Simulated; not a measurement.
## 5 guesses for PdS₂ and where they end

Level of theory: DFT PBE, scalar-relativistic, plane waves, PAW. All cells share a 420 eV cutoff and Γ-centred k meshes spaced at most about 0.3 Å⁻¹ (about 0.25 or finer for metals, 2π included). No spin polarisation in the final relaxations.

Each guess was relaxed in cell and atoms at zero pressure, within the symmetry of its start. These are static total energies at zero pressure. Coordination counts S atoms around Pd (those within 1.25 times the shortest such distance or 1.15 times the sum of covalent radii, 1.27 where that leaves under three).

| guess | made from | start group | V start (Å³/atom) | end group | V end (Å³/atom) | coordination at the end | gap on mesh (eV) | E over the lowest end (meV/atom) |
| --- | --- | --- | --- | --- | --- | --- | --- | --- |
| 1 | random cell | P4mm | 24.4 | P4mm | 18.6 | Pd 6 | 0 | 605 |
| 2 | random cell | I4/mmm | 21.7 | ? | ? | ? | ? | ? |
| 3 | random cell | P4/mmm | 19.9 | P4/mmm | 19.1 | Pd 6 | 0 | 664 |
| 4 | random cell | Pmmm | 20.1 | Pmmm | 20.2 | Pd 4 | 0 | 279 |
| 5 | a cell as deposited in COD | Pbca | 19.0 | Pbca | 22.4 | Pd 4 | 0.71 | 0 |

Guess 2 as it starts:

```cif
data_structure
_symmetry_space_group_name_H-M 'I4/mmm'
_symmetry_Int_Tables_number 139
_cell_length_a 4.5373
_cell_length_b 4.5373
_cell_length_c 6.3202
_cell_angle_alpha 90.000
_cell_angle_beta 90.000
_cell_angle_gamma 90.000
_cell_volume 130.12
loop_
_atom_site_label
_atom_site_type_symbol
_atom_site_symmetry_multiplicity
_atom_site_Wyckoff_symbol
_atom_site_fract_x
_atom_site_fract_y
_atom_site_fract_z
_atom_site_occupancy
Pd1 Pd 2 a 0.00000 0.00000 0.00000 1
S1 S 4 e 0.00000 0.00000 0.34203 1
```

Task: Predict the end of this guess and its energy over the lowest end.

Result: It ends in space group I4/mmm (No. 139), with a = 5.806 Å, c = 6.257 Å, 35.2 Å³/atom and no gap. It lies 0.90 eV/atom over the lowest end, above guess 3 and so the highest of the set. Counting S atoms around Pd, this end has Pd 2 and the lowest (guess 5) has Pd 4. This end and the lowest (guess 5) both hold S–S pairs.

```
Pd S
1.0
    -2.90314    2.90314    3.12828
     2.90314   -2.90314    3.12828
     2.90314    2.90314   -3.12828
Pd S
1 2
Direct
  0.00000 0.00000 0.00000
  0.34420 0.34420 0.00000
  0.65580 0.65580 0.00000
```

Formation energies are uncorrected and refer to the elements' standard structures at the same level.

Task: Is the lowest end bound against the elements?

Result: Yes: its formation energy is −0.289 eV/atom. It lies below the elements, which doesn't yet make it stable against other compounds or structures.

Weakly bound directions are ill-defined at this level, which has no dispersion term (Pbca, I4/mmm), and this can change margins and order among such cells. Kohn–Sham gaps at this level usually fall short of measured ones. The reference form of S is held partly by dispersion forces, which this level lacks. Cells relaxed within their symmetry can be saddle points. Some structure types and database cells were kept out of the candidates from the start, so a known form may be missing.

Timing: 5 of the runs behind this (PBE cell relaxation; inputs of 3 to 12 atoms) took 55 s to 8.1 min of wall time each (median 1.8 min), on one thread of Arm Neoverse V2. Launch command: `dft run input.yaml --threads 1 --pin off --max-ram 2560MiB --backend cpu --events-out ev --progress --plain --runs-dir out`. The hosts were shared, so the times are rough. The program was a development build.
